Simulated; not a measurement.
A first try at a frozen displacement of one atom of CoO, space group P3m1, using the program's Python interface.

Input file `coo.xyz`:
```text
4
Lattice="3.19764574 0.0 0.0 -1.59882287 2.76924245 0.0 0.0 0.0 5.22870971" Properties=species:S:1:pos:R:3:initial_magmoms:R:1 pbc="T T T"
Co    0.00000000    0.00000000    0.01816527  3.20
Co   -0.00000002    1.84616164    2.63193592  3.20
O     0.00000000    0.00000000    1.94303480  0.00
O    -0.00000002    1.84616164    4.55711123  0.00
```

Run as a notebook:

```python
import dft
import numpy as np
```

```python
structure = dft.Crystal.from_extxyz("coo.xyz")
```

```python
structure.resolved().tree()["lattice"]
```

    ((3.19764574, 0.0, 0.0), (-1.59882287, 2.76924245, 0.0), (0.0, 0.0, 5.22870971))

```python
inverse = np.linalg.inv(np.array(structure.lattice.vectors))
home = np.array(structure.sites[2].position)
values = np.linspace(-0.1, 0.1, 5)
energies, pulls = [], []
for shift in values:
    moved = structure.move(2, to=home + shift * inverse[2])
    setup = (
        moved.calculation()
        .functional("pbesol")
        .pseudopotentials("paw")
        .basis(18 * dft.Ha)
        .kpoints(spacing=0.32)
        .occupations("fermi_dirac")
        .spin("collinear")
    )
    data = setup.run().report
    energies.append(data["free_energy_ev"])
    pulls.append(data["forces_ev_ang"][2][2])
```

    DeckWarning: where an SCF of this run starts from atoms to list the orders of its open shells, Co (sites 0, 1, from 0) starts with 3.00 μB on its 3d shell, in the place of the 3.20 μB that the deck gives it: its open shells can hold no more by Hund's first rule. To start from spheres of the given moment, type scf.initial_density.shell_occupations: []
    RunWarning: the starting moments were not kept: 1 of 2 ended reversed and 1 kept their direction, counting a site from 0.1 μB. The largest reversed, site 1 (counted from 0, in the order of the report's site_moments_mub), started with +3.2 μB and closes at -2.1e0 μB in its sphere. The net magnetisation is 3.2e-2 μB in size, at most 0.1 of the 6.4 μB that the starting moments add up to as vectors. The SCF closed on another magnetic arrangement than the starting moments describe; that does not show which of the two is lower. To try another start: change the starting moments (crystal.atoms[].spin, magnetization.per_species, magnetization.initial_magnetization, or on a non-collinear deck that types none of these the spinor_matrix: blocks that start its atoms; where the total moment is fixed, keep their sum and leave initial_magnetization as it is; typed ones take the place of any that the run laid by itself, positive ones on a crystal's lanthanoids without a Hubbard term where scf.initial_density.shell_occupations: [] is typed); see also scf.mixing.spin_hold.
    Traceback (most recent call last):
      File "<cell 4>", line 18, in <module>
        pulls.append(data["forces_ev_ang"][2][2])
                     ~~~~^^^^^^^^^^^^^^^^^
    KeyError: 'forces_ev_ang'

Why does it end like this?

The fault: the script reads a product that it never asked for. The correction:

```diff
--- before
+++ after
@@
         .spin("collinear")
+        .forces()
     )
```

Run as a notebook:

(earlier cells as before)

In [4]:
```python
inverse = np.linalg.inv(np.array(structure.lattice.vectors))
home = np.array(structure.sites[2].position)
values = np.linspace(-0.1, 0.1, 5)
energies, pulls = [], []
for shift in values:
    moved = structure.move(2, to=home + shift * inverse[2])
    setup = (
        moved.calculation()
        .functional("pbesol")
        .pseudopotentials("paw")
        .basis(18 * dft.Ha)
        .kpoints(spacing=0.32)
        .occupations("fermi_dirac")
        .spin("collinear")
        .forces()
    )
    data = setup.run().report
    energies.append(data["free_energy_ev"])
    pulls.append(data["forces_ev_ang"][2][2])
```
```text
DeckWarning: where an SCF of this run starts from atoms to list the orders of its open shells, Co (sites 0, 1, from 0) starts with 3.00 μB on its 3d shell, in the place of the 3.20 μB that the deck gives it: its open shells can hold no more by Hund's first rule. To start from spheres of the given moment, type scf.initial_density.shell_occupations: []
RunWarning: the starting moments were not kept: 1 of 2 ended reversed and 1 kept their direction, counting a site from 0.1 μB. The largest reversed, site 1 (counted from 0, in the order of the report's site_moments_mub), started with +3.2 μB and closes at -2.1e0 μB in its sphere. The net magnetisation is 3.2e-2 μB in size, at most 0.1 of the 6.4 μB that the starting moments add up to as vectors. [...]
```

In [5]:
```python
# the force is minus the slope of the free energy
print("shift (A)   dE (eV)   force along z (eV/A)")
for shift, e, f in zip(values, energies, pulls):
    print(f"{shift:8.3f} {e - energies[2]:10.5f} {f:12.4f}")
print(f"stiffness from energies {2 * np.polyfit(values, energies, 2)[0]:.3f}, from forces {-np.polyfit(values, pulls, 1)[0]:.3f} eV/A^2")
```
```text
shift (A)   dE (eV)   force along z (eV/A)
  -0.100    0.05307       1.1807
  -0.050    0.01129       0.5114
   0.000    0.00000      -0.0415
   0.050    0.01371      -0.4906
   0.100    0.04750      -0.8464
stiffness from energies 10.065, from forces 10.113 eV/A^2
```

What to keep in mind:
- The SCF didn't keep the moments it started from (some shrank, vanished or turned); what is printed is the state reached.
- The mesh is modest for a metal, so energies can be off by several to tens of meV an atom and pressures by half a GPa or more; differences at equal mesh fare better.
- Within a few hundredths of an angstrom the cell has the higher group P6_3mc; the lower one is a small distortion.
- In a metal a curvature from energy changes of a few meV or less hangs on mesh and smearing, in size and even in sign.
- Without a Hubbard U or exact exchange, semilocal functionals often make such 3d compounds metallic or too weakly gapped.
- The structure comes from a database of computed cells and needn't be a stable or known phase.
- Warnings are shown shortened and without file and line.
- All periodic images of the atom move with it, so the curvature is one diagonal element of the zone-centre force constants and no normal mode; a positive value doesn't exclude soft modes in which several atoms move.
- It ran for 2.6 min on 1 thread of Arm Neoverse V1, on a shared host, peak memory 0.48 GiB.

(Lines on the test bed's own set-up are left out of the output.)
